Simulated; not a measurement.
**ZrRh, one cell by several methods**

```
CELL_PARAMETERS angstrom
3.29500 0.00000 0.00000
0.00000 3.29500 0.00000
0.00000 0.00000 3.29500
ATOMIC_POSITIONS crystal
Zr 0.50000 0.50000 0.50000
Rh 0.00000 0.00000 0.00000
```

Atoms are numbered in the order listed.

The cell is COD entry 1523579, as deposited and not checked against the literature; nothing was relaxed.

Spin polarisation is left out, and whether a magnetic state lies lower isn't shown here.

All numbers are computed: DFT, PBE, PAW with the program's default frozen-core files, fully relativistic files with spin-orbit coupling; DFT, PBE, all-electron LAPW, Dirac equation with spin-orbit coupling.

For PAW: a Γ-centred 11×11×11 k mesh, Fermi–Dirac smearing of 0.05 eV, cutoff 420 eV, no spin polarisation. LAPW targets a basis error of 1 meV/atom. The runs share mesh, smearing and spin set-up. Plane-wave (PAW) pressures include the program's estimate of the Pulay term.

Stress and pressure are positive in compression.

Levels count from the Fermi level.

PAW results:

```json
{"quantity": "pressure (GPa)", "PAW": "0.15"}
{"quantity": "highest filled level at X (eV)", "PAW": "-1.184"}
{"quantity": "lowest empty level at X (eV)", "PAW": "0.200"}
{"quantity": "highest filled level at Γ (eV)", "PAW": "-2.148"}
{"quantity": "lowest empty level at Γ (eV)", "PAW": "1.076"}
{"quantity": "highest filled level at R (eV)", "PAW": "-0.919"}
{"quantity": "lowest empty level at R (eV)", "PAW": "4.683"}
```

(1) What does LAPW (all electrons) give for the same quantities?

Answers

(1) 
| quantity | LAPW |
| --- | --- |
| pressure (GPa) | 0.15 |
| highest filled level at X (eV) | -1.186 |
| lowest empty level at X (eV) | 0.200 |
| highest filled level at Γ (eV) | -2.148 |
| lowest empty level at Γ (eV) | 1.078 |
| highest filled level at R (eV) | -0.919 |
| lowest empty level at R (eV) | 4.685 |

Of two timed runs behind this (inputs of 2 atoms), the shorter needed 28 s of wall time and the longer 4 min, on one thread of Arm Neoverse V1. Launch command: `dft run input.yaml --threads 1 --pin off --max-ram 2048MiB --backend cpu --events-out ev --progress --plain --runs-dir out`. The hosts were shared with other jobs. The program was a development build.
